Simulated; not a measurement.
# MnB (Pnma): equation of state

One table from this session's results is given with a row withheld; the runs are named, their logs left out.

Method: DFT PBE, scalar-relativistic, plane waves, PAW.

Spin polarisation is switched off on purpose; where the compound carries moments, volume, stiffness and gap are then not the real material's.

### The starting structure

The structure is orthorhombic, space group Pnma (No. 62). The conventional cell has a = 5.531 Å, b = 2.840 Å, c = 4.083 Å, α = 90.00°, β = 90.00°, γ = 90.00°. Mn (site symmetry m) is surrounded by 7 B at 2.12 to 2.20 Å. Around B (site symmetry m) lie 2 B at 1.75 Å and 7 Mn at 2.12 to 2.20 Å.

Structure file:

```cif
data_structure
_symmetry_space_group_name_H-M 'Pnma'
_symmetry_Int_Tables_number 62
_cell_length_a 5.5312
_cell_length_b 2.8403
_cell_length_c 4.0830
_cell_angle_alpha 90.000
_cell_angle_beta 90.000
_cell_angle_gamma 90.000
_cell_volume 64.14
loop_
_atom_site_label
_atom_site_type_symbol
_atom_site_symmetry_multiplicity
_atom_site_Wyckoff_symbol
_atom_site_fract_x
_atom_site_fract_y
_atom_site_fract_z
_atom_site_occupancy
Mn1 Mn 4 c 0.18099 0.25000 0.11774 1
B1 B 4 c 0.03437 0.25000 0.61633 1
```

An earlier run at PBE left this cell at 8.018 Å³/atom and 0.00 GPa (6×12×8 mesh).

Volume factors to run: 0.980, 1.020, 0.960, 1.040.

Set-up of the first run:

input.yaml reads:

```yaml
crystal:
  lattice:
    - [5.4940830766, 0.0, 0.0]
    - [0.0, 2.8212056476, 0.0]
    - [0.0, 0.0, 4.0555624745]
  atoms:
    - { symbol: Mn, position: [0.1809852312, 0.25, 0.117735683] }
    - { symbol: Mn, position: [0.3190147688, 0.75, 0.617735683] }
    - { symbol: Mn, position: [0.6809852312, 0.25, 0.382264317] }
    - { symbol: Mn, position: [0.8190147688, 0.75, 0.882264317] }
    - { symbol: B, position: [0.0343669623, 0.25, 0.6163263515] }
    - { symbol: B, position: [0.4656330377, 0.75, 0.1163263515] }
    - { symbol: B, position: [0.5343669623, 0.25, 0.8836736485] }
    - { symbol: B, position: [0.9656330377, 0.75, 0.3836736485] }
basis:
  ecutwfc: 420
  ecutrho_ratio: 4
kpoints:
  mp_grid: { grid: [6, 12, 8] }
hamiltonian:
  xc: pbe
scf:
  occupations: { method: gaussian, width: 0.05 }
output:
  forces: true
  stress: true
  eigenvalues: true
relax:
  f_tol: 0.01
  max_steps: 40
  cell: { stress_tol: 0.1, fix: [volume] }
```

The run is started by

```
> dft run input.yaml --threads 1 --pin off --max-ram 2560MiB --backend cpu --events-out ev --progress --plain --runs-dir out
```

Among the steps run: Scaling the volume by 0.980; At 1.020 of the relaxed volume; At 0.960 of the relaxed volume; Volume × 1.040.

One of the session's tables, all rows but one given; the rest of the session is left out.

It belongs to the step «Energy and pressure against volume». 

| volume (Å³/atom) | energy (meV/atom) | pressure (GPa) |
| --- | --- | --- |
| 7.697 | 13.18 | 13.71 |
| 7.858 | 3.16 | 6.50 |
| 8.018 | 0.00 | 0.00 |
| 8.178 | ? | ? |
| 8.339 | 11.57 | -11.10 |

**Question.** Estimate the row for volume (Å³/atom) = 8.178.

Worked estimate for «energy (meV/atom)». A straight line through the neighbours (8.018, 0.00) and (8.339, 11.57) gives 0.00 + (11.57 − 0.00) × (8.178 − 8.018) / (8.339 − 8.018) = 5.77; a parabola fitted to 3 rows on both sides gives 2.78.

**Answer.** energy (meV/atom): 3.01; pressure (GPa): -5.85. In «energy (meV/atom)» the line misses by +2.76 and the parabola by -0.23.

Cost: 5 of the runs behind this (inputs of 8 atoms) took 86 s to 4 min of wall time each (median 88 s), on one thread of Intel Xeon Platinum 8259CL (Skylake/Cascade Lake). The hosts were shared, so the times are rough. The program was a development build.
